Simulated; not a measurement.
Crystal: EuCd2As2.

```
Eu Cd As
1.0
     4.47037    0.00000    0.00000
    -2.23518    3.87145    0.00000
     0.00000    0.00000    7.27757
Eu Cd As
1 2 2
Direct
  0.00000 0.00000 0.00000
  0.33333 0.66667 0.63476
  0.66667 0.33333 0.36524
  0.33333 0.66667 0.24426
  0.66667 0.33333 0.75574
```

The cell is a database's computed one.

| Quantity | Value |
| --- | --- |
| Program | unnamed code |
| Task | relaxation of cell and atoms |
| Functional | BLYP |
| Dispersion | D4 |
| Potentials or basis | built-in PAW |
| Cutoff | 420 eV (not typed: the program's choice for these potentials) |
| k mesh | 7 × 7 × 4 |
| Occupations | fermi-dirac, width 0.05 eV |
| Spin | collinear spin, ferromagnetic start |
| Starting moments | [7.0, 0.0, 0.0, 0.0, 0.0] μB |

At the start: volume 25.19 Å³/atom.

Question: How do energy, volume and symmetry change on relaxing?

Answer: It ends after 6 steps and the volume is 25.12 Å³/atom (-0.3 %); space group P-3m1 (No. 164, to 0.05 Å); moment 6.95 μB per cell.

Step by step:
```tsv
step	energy change (eV)	largest force (eV/Å)	volume (Å³)
1	0.0000	0.2513	125.95
2	-0.0025	0.2159	125.95
3	-0.0118	0.0190	125.64
4	-0.0118	0.0108	125.63
5	-0.0119	0.0010	125.59
6	-0.0118	0.0010	125.59
```

Final structure:
```
Eu Cd As
1.0
     4.48240    0.00000    0.00000
    -2.24120    3.88187    0.00000
     0.00000    0.00000    7.21770
Eu Cd As
1 2 2
Direct
  0.00000 0.00000 0.00000
  0.33333 0.66667 0.63546
  0.66667 0.33333 0.36454
  0.33333 0.66667 0.23821
  0.66667 0.33333 0.76179
```

Caveat: the plane-wave basis is chosen anew once the cell has moved, so the energies of steps on either side of that aren't comparable; a cell with one magnetic atom can't hold antiferromagnetic order, which such compounds often take; without U or exact exchange the f levels are misplaced, which can shift volumes; the PAW data sets come from PBE, with cores solved anew for the run's functional, which leaves a small shift of forces and pressure.

Timing: the BLYP+D4 cell relaxation behind this (5 atoms in its input) needed 2.6 min on 2 threads of Intel Xeon at 2.5 GHz (Skylake/Cascade Lake), with a peak memory of 0.69 GiB. Command: `dft run input.yaml --threads 2 --pin off --max-ram 5632MiB --backend cpu --events-out ev --progress --plain --runs-dir out`. The host was shared with other jobs. The program was a development build.
